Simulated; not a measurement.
Clean, relaxed (001) surface of P, space group Cmce (No. 64) (top face towards +c; atoms held fixed, by place in the list: 1, 2, 3, 4, 5, 6, 7, 8):

```
CELL_PARAMETERS angstrom
6.64505 0.00000 0.00000
-1.66126 5.09576 0.00000
0.00000 0.00000 24.73451
ATOMIC_POSITIONS crystal
P 0.44681 0.78724 0.34365
P 0.94681 0.78724 0.34365
P 0.19681 0.78724 0.40366
P 0.69681 0.78724 0.40366
P 0.30319 0.21276 0.42788
P 0.80319 0.21276 0.42788
P 0.05319 0.21276 0.48789
P 0.55319 0.21276 0.48789
P 0.44356 0.77389 0.49809
P 0.94356 0.77389 0.49809
P 0.17821 0.71234 0.55705
P 0.67821 0.71234 0.55705
P 0.28193 0.12603 0.58860
P 0.78193 0.12603 0.58860
P 0.04485 0.17773 0.64339
P 0.54485 0.17773 0.64339
```

The calculation used an electronic-structure code, DFT PBE+D3(BJ), scalar-relativistic, plane waves, PAW. Cutoff 420 eV; k points 5×6×1 on the computed 16-atom cell (Γ-centred); Gaussian smearing, width 0.10 eV; no spin polarisation. The cell repeats along c with a dipole correction in the vacuum.

O (atom) is adsorbed on the top face, one adsorbate per 33.9 Å², and relaxed from 3 starting sites (fractions of a and b). E_ads counts from the clean slab and the free adsorbate (spin-polarised where it has unpaired electrons); negative means bound. Heights count from the highest slab atom after relaxation. Δφ is the top face's. Δp counts per cell along +c. Bonded neighbours lie within 1.25 times the sum of covalent radii (1.35 for H) and, on that scale, within 12 % of the closest. With the adsorbate the cell is lengthened along c to keep the vacuum.

| start | ends at | E_ads (eV) | height (Å) | shortest contact | Δφ (eV) | Δp (e·Å) |
| --- | --- | --- | --- | --- | --- | --- |
| top (P) at (0.54, 0.18) | (0.45, 0.79), 1 bonded neighbour (P), largest slab move 0.6 Å | -5.51 | 0.21 | O–P 1.52 Å | +0.35 | -0.070 |
| hollow (P-P-P) at (0.21, 0.84), 0.4 Å under the top layer | (0.19, 0.88), 2 bonded neighbours (P), largest slab move 1.1 Å | -4.82 | -1.16 | O–P 1.65 Å | -0.19 | +0.035 |
| bridge (P-P) at (0.29, 0.18) | (0.25, 0.00), 2 bonded neighbours (P), largest slab move 0.6 Å | -4.61 | 0.70 | O–P 1.76 Å | -0.06 | +0.013 |

Among the sites tried, the lowest end comes from the top (P) at (0.54, 0.18) start; other sites may lie lower.

Each end is the local minimum or symmetric point that its start leads to. Where slab atoms move by over 1 Å the face has restacked or been rebuilt, which that row's energy includes. The slab is only 7.7 Å thick, so the energies aren't converged with thickness.

Spin polarisation was left out, and a magnetic state may lie lower.

Wall time of the runs, where recorded: PBE+D3(BJ) cell relaxation (4 atoms), 1.7 min on one thread; PBE+D3(BJ) relaxation (4 runs, 16 to 17 atoms), 3.9 to 6.1 min each on 2 threads; PBE+D3(BJ) single point, 5.9 min on one thread. They ran on various AMD EPYC, Arm Neoverse and Intel Xeon processors (where recorded). Launch command of the longest: `dft run input.yaml --threads 2 --pin off --max-ram 5120MiB --backend cpu --events-out ev --progress --plain --runs-dir out`. The times give a sense of scale, and aren't a controlled comparison. Some hosts were shared, so the times are rough. The program was a development build.
